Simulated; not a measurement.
YbSe: the effect of fixed moment

Crystal: YbSe.

```
CELL_PARAMETERS angstrom
0.00000 2.93350 2.93350
2.93350 0.00000 2.93350
2.93350 2.93350 0.00000
ATOMIC_POSITIONS crystal
Yb 0.00000 0.00000 0.00000
Se 0.50000 0.50000 0.50000
```

Alike in all runs:

| Quantity | Value |
| --- | --- |
| Program | unnamed code |
| Task | single point |
| Functional | PBE |
| Potentials or basis | built-in PAW |
| Cutoff | 420 eV (not typed: the program's choice for these potentials) |
| k mesh | 7 × 7 × 7 |
| Occupations | fermi-dirac, width 0.05 eV |

```tsv
fixed moment	spin	starting moments	energy over the lowest run (meV/atom)	pressure (GPa)
0	collinear spin, program default start	-	0.0	-0.2
0.2	collinear spin, ferromagnetic start	[0.2, 0.0] μB	18.3	-0.5
0.5	collinear spin, ferromagnetic start	[0.5, 0.0] μB	102.8	-0.8
0.8	collinear spin, ferromagnetic start	[0.8, 0.0] μB	246.4	-1.4
1	collinear spin, ferromagnetic start	[1.0, 0.0] μB	372.7	-1.8
1.2	collinear spin, ferromagnetic start	[1.2, 0.0] μB	524.7	-2.0
1.5	collinear spin, ferromagnetic start	[1.5, 0.0] μB	790.7	-2.6
2	collinear spin, ferromagnetic start	[2.0, 0.0] μB	?	?
```

Question: What does the run with fixed moment 2 give?

Answer: Energy over the lowest run 1296.0 meV/atom; pressure -2.5 GPa.

Worked out: A parabola through the other rows of the energy over the lowest run, of slope 1310 meV/atom per unit of fixed moment there, extrapolates to 1372.3 meV/atom, against the run's 1296.0. A parabola through the other rows of the pressure, of slope -2.08 GPa per unit of fixed moment there, extrapolates to -3.6 GPa, against the run's -2.5.

Caveats: the total moment is fixed, so each spin has its own Fermi level; the thresholds are loose for stress.

Timing: 8 timed runs behind this (PBE single point; inputs of 2 atoms) needed 1.5 to 4.3 s of wall time each (median 2.9 s), on 2 threads of Arm Neoverse V2. Launch command: `dft run input.yaml --threads 2 --pin off --max-ram 5632MiB --backend cpu --events-out ev --progress --plain --runs-dir out`. The hosts were shared, and the program was a development build.
